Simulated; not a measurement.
# NiO2: moment against volume

Aim: scale the cell of NiO2 and follow its moments, with and without spin polarisation. The runs shown use LAPW and crystal datasets. Companion runs by PAW are cited. Its runs: free moments (LAPW); volume scaled by 1.06 (LAPW); volume scaled by 1.12 (LAPW and crystal datasets); volume scaled by 1.2 (LAPW).

Computed with an electronic-structure code (DFT PBE, with the methods named in each step, unless a step's input says otherwise).

## (1) Starting point

Symmetry: R-3m, No. 166, trigonal system. The conventional cell has a = 2.804 Å, b = 2.804 Å, c = 20.923 Å, α = 90.00°, β = 90.00°, γ = 120.00°. Ni (site symmetry -3m) has 6 O at 1.88 Å as nearest neighbours. Around O (site symmetry 3m) lie 3 Ni at 1.88 Å.

Coordinates:

```
CELL_PARAMETERS angstrom
1.40213 0.80952 6.97429
-1.40213 0.80952 6.97429
0.00000 -1.61904 6.97429
ATOMIC_POSITIONS crystal
Ni 0.00000 0.00000 0.00000
O 0.62121 0.62121 0.62121
O 0.37879 0.37879 0.37879
```

Atoms are numbered in the order of the input: Ni1, O2, O3.

## (2) Free moments, LAPW

Input file input.yaml:

```yaml
crystal:
  lattice:
    - [1.4021288975, 0.8095194964, 6.9742947559]
    - [-1.4021288975, 0.8095194964, 6.9742947559]
    - [0.0, -1.6190389928, 6.9742947559]
  atoms:
    - { symbol: Ni, position: [0.0, 0.0, 0.0], spin: 1.5 }
    - { symbol: O, position: [0.621211, 0.621211, 0.621211] }
    - { symbol: O, position: [0.378789, 0.378789, 0.378789] }
magnetization:
  spin_polarized: true
kpoints:
  mp_grid: { grid: [10, 10, 10] }
scf:
  occupations: { method: fermi_dirac, width: 0.02 }
hamiltonian:
  xc: pbe
  pseudopotentials: { kind: all_electron, lapw: { basis_error: 0.001 } }
output:
  forces: true
  stress: true
  eigenvalues: false
  populations: true
```

Started as:

```sh
$ dft run input.yaml --threads 2 --pin off --max-ram 6144MiB --backend cpu --events-out ev --progress --plain --runs-dir out
```

What it wrote, cut to the lines that bear on the results:

```text
settings of this run that can trade accuracy for cost: output.eigenvalues: false. Do not mix this run's numbers with those of runs without the same settings; the input reference describes each key
Ni: projections on atomic orbitals take those of the free atom 1s2 2s2 2p6 3s2 3p6 3d8 4s2, of charge +0.00 (hamiltonian.pseudopotentials.projection_atoms)
O: projections on atomic orbitals take those of the free atom 1s2 2s2 2p4, of charge +0.00 (hamiltonian.pseudopotentials.projection_atoms)
LAPW: plane waves up to 11.158 Å⁻¹, error target 1.0e-3 eV per atom; small_component_spin mean_spin; O in spheres of 0.842 Å, 8 of its electrons in bands, Dirac shells []; Ni in spheres of 1.036 Å, 18 of its electrons in bands, Dirac shells []
[...]
Pseudopotentials: kind: all_electron
Pseudopotential: Ni, LAPW, valence charge 18, Koelling and Harmon's equation, gaussian nucleus
Pseudopotential: O, LAPW, valence charge 8, Koelling and Harmon's equation, gaussian nucleus
Functional definition: PBE
[...]
Crystal: 3 atoms, lattice volume = 47.497 Å³
Basis set: ecut = 474.33288662500627 eV, 1093 PW (Γ), FFT grids on a1−a3, a2−a3, a3, exchange–correlation at level 2
Bands: 22, of which v1, the nominal top of the filled ones, is band 17 counted from 1 (16 counted from 0)
Symmetry: 12 space group operations
Space group: R-3m (ITA 166), of the structure as read, at distance tolerance 3.6e-5 Å
Magnetic group: BNS 166.97 (UNI 1327), of the structure as read, at distance tolerance 3.6e-5 Å
k-points: 116 of 1000
[...]
Starting moments: Σ|m| = 1.5 μB on 1 of 3 sites
[...]
WARN: the starting moments were not kept: the SCF closed with an absolute magnetisation of 2.7e-6 μB, where they sum to 1.5 μB in size (1 site). That is at most 0.1 of that sum. Measured as dr2_m measures the in/out step, that magnetisation stands 3.0e-13 eV from none, at or under the [...]
SCF converged after 12 iterations
Magnetization: 0.0000 μB (17.0000 up, 17.0000 down)
Absolute magnetization: 0.0000 μB (∫|ρ↑−ρ↓|)
Spin contamination: 0.0000 ħ² per cell (⟨S²⟩ above its minimum at these occupations)
Per-site moments (μB) at R_I (Å): [(3.0360387981431813e-8, 1.035500499427521), (-2.4371185070037882e-8, 0.8422133305204806), (-2.4371185070037882e-8, 0.8422133305204806)]
Free energy (F): -45476.789534 eV
[...]
E sigma→0 (E₀):  -45476.789534 eV
Fermi energy:    2.638784 eV
[...]
--- Forces (eV/Å), atoms counted from 1 ---
  atom   1  Ni     0.00000000     0.00000000     0.00000000
  atom   2  O      0.00000000    -0.00000000     0.03099946
  atom   3  O      0.00000000     0.00000000    -0.03099946
[...]
--- Stress (GPa, compression-positive) ---
        1.408131       0.000000       0.000000
        0.000000       1.408131       0.000000
        0.000000       0.000000      -0.226251
  P = ⅓ Tr σ = 0.8633 GPa (8.633 kbar)
--- Löwdin populations: 3 sites ---
  site symbol       q [e]    m [muB]
     0     Ni     26.6235    -0.0000
     1      O      8.6271    -0.0000
     2      O      8.6271    -0.0000
  spilling = 0.002777 (of n_electrons = 44.000000)
settings of this run that can trade accuracy for cost: output.eigenvalues: false. Do not mix this run's numbers with those of runs without the same settings; the input reference describes each key
```

It took 34 s on 2 threads of Intel Xeon 6975P-C (Granite Rapids), shared host; peak memory 1.1 GiB.

Result: total moment 0.00 μB; site moments Ni1 0.00, O2 0.00, O3 0.00 μB; pressure 0.86 GPa.

## (3) Volume scaled by 1.06, LAPW

input.yaml: that of step 2 with these lines changed.

```diff
@@ -2,5 +2,5 @@
   lattice:
-    - [1.4021288975, 0.8095194964, 6.9742947559]
-    - [-1.4021288975, 0.8095194964, 6.9742947559]
-    - [0.0, -1.6190389928, 6.9742947559]
+    - [1.4296286026, 0.8253964586, 7.1110803605]
+    - [-1.4296286026, 0.8253964586, 7.1110803605]
+    - [0.0, -1.6507929171, 7.1110803605]
   atoms:
```

Started as:

```sh
$ dft run input.yaml --threads 2 --pin off --max-ram 6144MiB --backend cpu --events-out ev --progress --plain --runs-dir out
```

What it wrote, cut to the lines that bear on the results:

```text
settings of this run that can trade accuracy for cost: output.eigenvalues: false. Do not mix this run's numbers with those of runs without the same settings; the input reference describes each key
Ni: projections on atomic orbitals take those of the free atom 1s2 2s2 2p6 3s2 3p6 3d8 4s2, of charge +0.00 (hamiltonian.pseudopotentials.projection_atoms)
O: projections on atomic orbitals take those of the free atom 1s2 2s2 2p4, of charge +0.00 (hamiltonian.pseudopotentials.projection_atoms)
LAPW: plane waves up to 10.930 Å⁻¹, error target 1.0e-3 eV per atom; small_component_spin mean_spin; O in spheres of 0.860 Å, 8 of its electrons in bands, Dirac shells []; Ni in spheres of 1.055 Å, 18 of its electrons in bands, Dirac shells []
[...]
[... 4 set-up lines as earlier in the session ...]
[...]
WARN: the starting moments were not kept: the SCF closed with an absolute magnetisation of 4.4e-6 μB, where they sum to 1.5 μB in size (1 site). That is at most 0.1 of that sum. Measured as dr2_m measures the in/out step, that magnetisation stands 7.8e-13 eV from none, at or under the [...]
Spin contamination: 0.0000 ħ² per cell (⟨S²⟩ above its minimum at these occupations)
Per-site moments (μB) at R_I (Å): [(2.4936689868582107e-7, 1.0545349920904172), (-9.88170749671724e-8, 0.8600061058078515), (-9.88170749671724e-8, 0.8600061058078515)]
Free energy (F): -45476.744740 eV
[...]
E sigma→0 (E₀):  -45476.744740 eV
Fermi energy:    1.980400 eV
[...]
--- Forces (eV/Å), atoms counted from 1 ---
  atom   1  Ni    -0.00000000     0.00000000     0.00000000
  atom   2  O      0.00000000     0.00000000     0.74426230
  atom   3  O     -0.00000000    -0.00000000    -0.74426230
[...]
--- Stress (GPa, compression-positive) ---
       -6.002477       0.000000      -0.000000
        0.000000      -6.002477       0.000000
       -0.000000       0.000000      -4.616210
  P = ⅓ Tr σ = -5.5404 GPa (-55.404 kbar)
--- Löwdin populations: 3 sites ---
  site symbol       q [e]    m [muB]
     0     Ni     26.6397     0.0000
     1      O      8.6197    -0.0000
     2      O      8.6197    -0.0000
  spilling = 0.002748 (of n_electrons = 44.000000)
settings of this run that can trade accuracy for cost: output.eigenvalues: false. Do not mix this run's numbers with those of runs without the same settings; the input reference describes each key
```

It took 33 s on 2 threads of Intel Xeon 6975P-C (Granite Rapids), shared host; peak memory 1.1 GiB.

Read from it: total moment 0.00 μB; site moments Ni1 0.00, O2 0.00, O3 0.00 μB; pressure -5.54 GPa.

## (4) Volume scaled by 1.12, LAPW

input.yaml: that of step 3 with these lines changed.

```diff
@@ -2,5 +2,5 @@
   lattice:
-    - [1.4296286026, 0.8253964586, 7.1110803605]
-    - [-1.4296286026, 0.8253964586, 7.1110803605]
-    - [0.0, -1.6507929171, 7.1110803605]
+    - [1.4561092061, 0.8406850421, 7.2427968769]
+    - [-1.4561092061, 0.8406850421, 7.2427968769]
+    - [0.0, -1.6813700842, 7.2427968769]
   atoms:
```

Started as:

```sh
$ dft run input.yaml --threads 2 --pin off --max-ram 6144MiB --backend cpu --events-out ev --progress --plain --runs-dir out
```

What it wrote, cut to the lines that bear on the results:

```text
settings of this run that can trade accuracy for cost: output.eigenvalues: false. Do not mix this run's numbers with those of runs without the same settings; the input reference describes each key
Ni: projections on atomic orbitals take those of the free atom 1s2 2s2 2p6 3s2 3p6 3d8 4s2, of charge +0.00 (hamiltonian.pseudopotentials.projection_atoms)
O: projections on atomic orbitals take those of the free atom 1s2 2s2 2p4, of charge +0.00 (hamiltonian.pseudopotentials.projection_atoms)
LAPW: plane waves up to 10.718 Å⁻¹, error target 1.0e-3 eV per atom; small_component_spin mean_spin; O in spheres of 0.877 Å, 8 of its electrons in bands, Dirac shells []; Ni in spheres of 1.073 Å, 18 of its electrons in bands, Dirac shells []
[...]
[... 4 set-up lines as earlier in the session ...]
[...]
WARN: the starting moments were not kept: the SCF closed with an absolute magnetisation of 2.4e-6 μB, where they sum to 1.5 μB in size (1 site). That is at most 0.1 of that sum. Measured as dr2_m measures the in/out step, that magnetisation stands 2.1e-13 eV from none, at or under the [...]
Spin contamination: 0.0000 ħ² per cell (⟨S²⟩ above its minimum at these occupations)
Per-site moments (μB) at R_I (Å): [(-1.4660535008204079e-7, 1.0728462314437872), (1.0993691601512978e-7, 0.8771573659873595), (1.0993691601512978e-7, 0.8771573659873595)]
Free energy (F): -45476.603212 eV
[...]
E sigma→0 (E₀):  -45476.603212 eV
Fermi energy:    1.395507 eV
[...]
--- Forces (eV/Å), atoms counted from 1 ---
  atom   1  Ni     0.00000000     0.00000000     0.00000000
  atom   2  O      0.00000000     0.00000000     1.30015936
  atom   3  O      0.00000000    -0.00000000    -1.30015936
[...]
--- Stress (GPa, compression-positive) ---
      -11.291277       0.000000       0.000000
        0.000000     -11.291277       0.000000
        0.000000       0.000000      -7.753858
  P = ⅓ Tr σ = -10.1121 GPa (-101.121 kbar)
--- Löwdin populations: 3 sites ---
  site symbol       q [e]    m [muB]
     0     Ni     26.6559    -0.0000
     1      O      8.6122     0.0000
     2      O      8.6122     0.0000
  spilling = 0.002721 (of n_electrons = 44.000000)
settings of this run that can trade accuracy for cost: output.eigenvalues: false. Do not mix this run's numbers with those of runs without the same settings; the input reference describes each key
```

It took 35 s on 2 threads of Intel Xeon 6975P-C (Granite Rapids), shared host; peak memory 1.1 GiB.

Result: total moment 0.00 μB; site moments Ni1 0.00, O2 0.00, O3 0.00 μB; pressure -10.11 GPa.

## (5) Volume scaled by 1.12, crystal datasets

input.yaml: that of step 4 with these lines changed.

```diff
@@ -17,3 +17,3 @@
   xc: pbe
-  pseudopotentials: { kind: all_electron, lapw: { basis_error: 0.001 } }
+  pseudopotentials: { kind: all_electron, datasets: crystal }
 output:
@@ -22,2 +22 @@
   eigenvalues: false
-  populations: true
```

Started as:

```sh
$ dft run input.yaml --threads 2 --pin off --max-ram 6144MiB --backend cpu --events-out ev --progress --plain --runs-dir out
```

What it wrote, cut to the lines that bear on the results:

```text
settings of this run that can trade accuracy for cost: output.eigenvalues: false. Do not mix this run's numbers with those of runs without the same settings; the input reference describes each key
[...]
[... 1 set-up line as earlier in the session ...]
Pseudopotential: Ni, paw, valence charge 18, recommended cutoff 460 eV (normal), Koelling and Harmon's equation, gaussian nucleus
Pseudopotential: O, paw, valence charge 6, recommended cutoff 460 eV (normal), Koelling and Harmon's equation, gaussian nucleus
[... 1 set-up line as earlier in the session ...]
[...]
a search for the magnetic state begins, with frozen cores and fixed partial waves. It gives no result and prints no iterations
the search for the magnetic state of this step took 12 SCF iterations with frozen cores. It stayed in its first state, in which the spheres begin
Crystal: 3 atoms, lattice volume = 53.197 Å³
Basis set: ecut = 460 eV, 1171 PW (Γ), FFT grids on a1−a3, a2−a3, a3, exchange–correlation on 48×48×108 points (8 copies of the dense FFT grid, shifted against one another)
[...]
WARN: the starting moments were not kept: the SCF closed with an absolute magnetisation of 1.7e-7 μB, where they sum to 1.5 μB in size (1 site). That is at most 0.1 of that sum. Measured as dr2_m measures the in/out step, that magnetisation stands 1.9e-14 eV from none, at or under the [...]
By the cutoff:   a pressure is off by up to 0.006 GPa (1.2 times the spheres' own share and the shells' term, over an atom's volume, and 0.004 GPa: a bound that held against runs at twice the plane waves)
Past the cutoffs: a stress includes 0.0012 GPa for waves and charges beyond them, in addition to the slope of what the spheres take
In the spheres:  the bands' charges fall short by 2.7e-7 e at most (sound up to 1e-3)
Fermi energy:    1.395608 eV
[...]
  The terms above E_closure are by the made datasets' own strengths, without shells solved beside the bands.
--- Forces (eV/Å), atoms counted from 1 ---
  atom   1  Ni    -0.00000000    -0.00000000     0.00000000
  atom   2  O      0.00000000    -0.00000000     1.30018083
  atom   3  O      0.00000000     0.00000000    -1.30018083
[...]
--- Stress (GPa, compression-positive) ---
      -11.293977       0.000000       0.000000
        0.000000     -11.293977       0.000000
        0.000000       0.000000      -7.753049
  P = ⅓ Tr σ = -10.1137 GPa (-101.137 kbar)
settings of this run that can trade accuracy for cost: output.eigenvalues: false. Do not mix this run's numbers with those of runs without the same settings; the input reference describes each key
```

It took 17 s on 2 threads of Intel Xeon 6975P-C (Granite Rapids), shared host; peak memory 1.2 GiB.

Result: total moment 0.00 μB; site moments Ni1 0.00, O2 0.00, O3 0.00 μB; pressure -10.11 GPa.

## (6) Volume scaled by 1.2, LAPW

Input file input.yaml:

```yaml
crystal:
  lattice:
    - [1.489984288, 0.8602428298, 7.4112940864]
    - [-1.489984288, 0.8602428298, 7.4112940864]
    - [0.0, -1.7204856596, 7.4112940864]
  atoms:
    - { symbol: Ni, position: [0.0, 0.0, 0.0], spin: 1.5 }
    - { symbol: O, position: [0.621211, 0.621211, 0.621211] }
    - { symbol: O, position: [0.378789, 0.378789, 0.378789] }
magnetization:
  spin_polarized: true
kpoints:
  mp_grid: { grid: [10, 10, 10] }
scf:
  occupations: { method: fermi_dirac, width: 0.02 }
hamiltonian:
  xc: pbe
  pseudopotentials: { kind: all_electron, lapw: { basis_error: 0.001 } }
output:
  forces: true
  stress: true
  eigenvalues: false
  populations: true
```

Started as:

```sh
$ dft run input.yaml --threads 2 --pin off --max-ram 6144MiB --backend cpu --events-out ev --progress --plain --runs-dir out
```

What it wrote, cut to the lines that bear on the results:

```text
settings of this run that can trade accuracy for cost: output.eigenvalues: false. Do not mix this run's numbers with those of runs without the same settings; the input reference describes each key
Ni: projections on atomic orbitals take those of the free atom 1s2 2s2 2p6 3s2 3p6 3d8 4s2, of charge +0.00 (hamiltonian.pseudopotentials.projection_atoms)
O: projections on atomic orbitals take those of the free atom 1s2 2s2 2p4, of charge +0.00 (hamiltonian.pseudopotentials.projection_atoms)
LAPW: plane waves up to 10.457 Å⁻¹, error target 1.0e-3 eV per atom; small_component_spin mean_spin; O in spheres of 0.899 Å, 8 of its electrons in bands, Dirac shells []; Ni in spheres of 1.096 Å, 18 of its electrons in bands, Dirac shells []
[...]
[... 4 set-up lines as earlier in the session ...]
[...]
WARN: the starting moments were not kept: the SCF closed with an absolute magnetisation of 4.4e-6 μB, where they sum to 1.5 μB in size (1 site). That is at most 0.1 of that sum. Measured as dr2_m measures the in/out step, that magnetisation stands 6.1e-13 eV from none, at or under the [...]
Spin contamination: 0.0000 ħ² per cell (⟨S²⟩ above its minimum at these occupations)
Per-site moments (μB) at R_I (Å): [(-1.850510180645415e-7, 1.0962402150524915), (1.5339538972369837e-7, 0.8991284768296268), (1.5339538972369837e-7, 0.8991284768296268)]
Free energy (F): -45476.311159 eV
[...]
E sigma→0 (E₀):  -45476.311159 eV
Fermi energy:    0.710913 eV
[...]
--- Forces (eV/Å), atoms counted from 1 ---
  atom   1  Ni    -0.00000000     0.00000000     0.00000000
  atom   2  O      0.00000000    -0.00000000     1.85616693
  atom   3  O      0.00000000     0.00000000    -1.85616693
[...]
--- Stress (GPa, compression-positive) ---
      -16.014736       0.000000      -0.000000
        0.000000     -16.014736       0.000000
        0.000000       0.000000     -10.561095
  P = ⅓ Tr σ = -14.1969 GPa (-141.969 kbar)
--- Löwdin populations: 3 sites ---
  site symbol       q [e]    m [muB]
     0     Ni     26.6770    -0.0000
     1      O      8.6024     0.0000
     2      O      8.6024     0.0000
  spilling = 0.002687 (of n_electrons = 44.000000)
settings of this run that can trade accuracy for cost: output.eigenvalues: false. Do not mix this run's numbers with those of runs without the same settings; the input reference describes each key
```

Run time: 35 s. Hardware: 2 threads of Intel Xeon 6975P-C (Granite Rapids), shared host; peak memory 1.1 GiB.

Result: total moment 0.00 μB; site moments Ni1 0.00, O2 0.00, O3 0.00 μB; pressure -14.20 GPa.

## (7) The series in one table

The PAW rows are taken from companion runs at the same settings.

```
          method  volume ×          start  largest site moment (μB)  total moment (μB)  pressure (GPa)  gain by magnetism (meV/atom)
            LAPW         1        moments                      0.00               0.00             0.9                             –
            LAPW      1.06        moments                      0.00               0.00            -5.5                             –
            LAPW      1.12        moments                      0.00               0.00           -10.1                             –
            LAPW       1.2        moments                      0.00               0.00           -14.2                             –
             PAW       0.7        no spin                         –                  –           100.6                             –
             PAW       0.7        moments                      0.00               0.00           100.6                           0.0
             PAW       0.7  small moments                      0.00               0.00           100.6                           0.0
             PAW      0.76        no spin                         –                  –            64.6                             –
             PAW      0.76        moments                      0.00               0.00            64.6                           0.0
             PAW      0.82        no spin                         –                  –            39.7                             –
             PAW      0.82        moments                      0.00               0.00            39.7                           0.0
             PAW      0.88        no spin                         –                  –            22.2                             –
             PAW      0.88        moments                      0.00               0.00            22.2                           0.0
             PAW      0.88  small moments                      0.00               0.00            22.2                           0.0
             PAW      0.94        no spin                         –                  –             9.8                             –
             PAW      0.94        moments                      0.00               0.00             9.8                           0.0
             PAW      0.94  small moments                      0.00               0.00             9.8                           0.0
             PAW         1        no spin                         –                  –             0.9                             –
             PAW         1        moments                      0.00               0.00             0.9                           0.0
             PAW      1.06        no spin                         –                  –            -5.5                             –
             PAW      1.06        moments                      0.00               0.00            -5.5                           0.0
             PAW      1.12        no spin                         –                  –           -10.1                             –
             PAW      1.12        moments                      0.00               0.00           -10.1                           0.0
             PAW       1.2        no spin                         –                  –           -14.2                             –
             PAW       1.2        moments                      0.00               0.00           -14.2                           0.0
crystal datasets      1.12        moments                      0.00               0.00           -10.1                             –
```

## (8) Outcome

```
                 quantity    value
total moment at 0.7 (PAW)  0.00 μB
  total moment at 1 (PAW)  0.00 μB
total moment at 1.2 (PAW)  0.00 μB
```

What this shows: By PAW the cell keeps no net moment at any of these volumes.
